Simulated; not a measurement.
The system is NbAgO3.

```
CELL_PARAMETERS angstrom
4.02399 0.00000 0.00000
0.00000 4.02399 0.00000
0.00000 0.00000 4.02399
ATOMIC_POSITIONS crystal
Ag 0.50000 0.50000 0.50000
Nb 0.00000 0.00000 0.00000
O 0.00000 0.00000 0.50000
O 0.00000 0.50000 0.00000
O 0.50000 0.00000 0.00000
```

The cell comes from a database or a generator and needn't be the stable form of this composition.

```yaml
Program: an electronic-structure code
Task: single point
Functional: PBE
Potentials_or_basis: built-in PAW
Cutoff: "420 eV (not typed: the program's choice for these potentials)"
k_mesh: 7 × 7 × 7
Occupations: fermi-dirac, width 0.05 eV
Spin: no spin polarisation
```

On this cell: pressure -4.3 GPa; largest force zero by symmetry; band gap on the k mesh 1.47 eV, indirect (least direct gap 1.64 eV).

The same run follows on a disturbed copy (atoms moved at random, drawn with an rms of 0.05 Å):

```
CELL_PARAMETERS angstrom
4.02399 0.00000 0.00000
0.00000 4.02399 0.00000
0.00000 0.00000 4.02399
ATOMIC_POSITIONS crystal
Ag 0.50149 0.50046 0.49965
Nb 0.00542 0.00365 0.98863
O 0.00662 0.00357 0.49802
O 0.00278 0.49580 0.99084
O 0.49794 0.01002 0.00883
```

Task: What does the disturbed cell give?

Result: The energy moves by +1.6 meV/atom; pressure -4.0 GPa; largest force 0.329 eV/Å; band gap on the k mesh 1.51 eV, indirect (least direct gap 1.68 eV).

Forces on the atoms (eV/Å):
```
Ag   0.018  0.016 -0.038
Nb   0.111  0.090 -0.180
O   -0.145 -0.182  0.208
O   -0.123  0.298  0.064
O    0.139 -0.222 -0.054
```

Stress tensor (GPa, compression positive):
```
-4.24 -0.05 -0.03
-0.05 -3.99  0.01
-0.03  0.01 -3.88
```

Caveats: odd divisions of the mesh miss points on the zone boundary, where band edges often lie, so the gap on the mesh can be too wide.

A k mesh can miss the band edges.

Time and hardware: of two timed runs behind this (PBE single point; inputs of 5 atoms), the shorter took 1.3 s of wall time and the longer 14 s, on 2 threads of Arm Neoverse V2. Launch command: `dft run input.yaml --threads 2 --pin off --max-ram 5120MiB --backend cpu --events-out ev --progress --plain --runs-dir out`. The hosts were shared, so the times are rough. The program was a development build.
